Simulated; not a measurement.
## Compressing HfRu: a fit and a missing row

HfRu, Pm-3m, a = 3.231 Å. The structure is a COD entry; whether it is the stable form wasn't checked. The program: r2SCAN, PAW, 500 eV, Γ-centred 14×14×14 mesh on 2 atoms, Gaussian smearing 0.10 eV; no spin polarisation. Symmetry fixes shape and atoms, so the cell is only scaled; pressure is positive in compression.

```tsv
V (Å³/atom)	P (GPa)
14.839	?
15.345	23.54
15.851	14.48
16.356	6.70
16.862	-0.02
17.368	-5.83
17.874	-10.81
18.548	-16.34
```

Question: Take V0 = 16.862 Å³/atom, count pressures from its P0 = -0.02 GPa, fit the third-order Birch–Murnaghan form to the other rows, and predict the missing pressure.

Answer: With the Eulerian strain f = ½[(V0/V)^(2/3) − 1] and y = (P − P0)/[3f(1 + 2f)^(5/2)], the form is the line y = B0 + 1.5 B0 (B0′ − 4) f. Rows (f, y): 0.03243, 207.0; 0.02104, 207.2; 0.01026, 207.5; -0.00976, 208.5; -0.01906, 208.0; -0.03078, 207.2. Means f = 0.0006883, y = 207.57; Σ(Δf)² = 0.003003, ΣΔfΔy = -0.03286; the slope is their ratio. y = 207.6 − 10.94 f GPa, so B0 = 207.6 GPa and B0′ = 4 + 2 × (-10.94)/(3 × 207.6) = 3.96. At V = 14.839, f = 0.04447, y = 207.11 and P = 34.17 GPa. The run gave 34.30 GPa, so the fit is 0.13 GPa too low, a small miss on the scale of the series.

Spin–orbit coupling is left out, which can shift energies with elements as heavy as these.

Wall-clock times with 2 atoms in the input, where recorded: r2SCAN single point (7 runs), 10 to 15 s each; r2SCAN cell relaxation, 44 s. They ran on one thread of Arm Neoverse V2. Launch command: `dft run input.yaml --threads 1 --pin off --max-ram 2560MiB --backend cpu --events-out ev --progress --plain --runs-dir out`. This isn't a like-for-like benchmark. The hosts were shared, so the times are rough. The program was a development build.
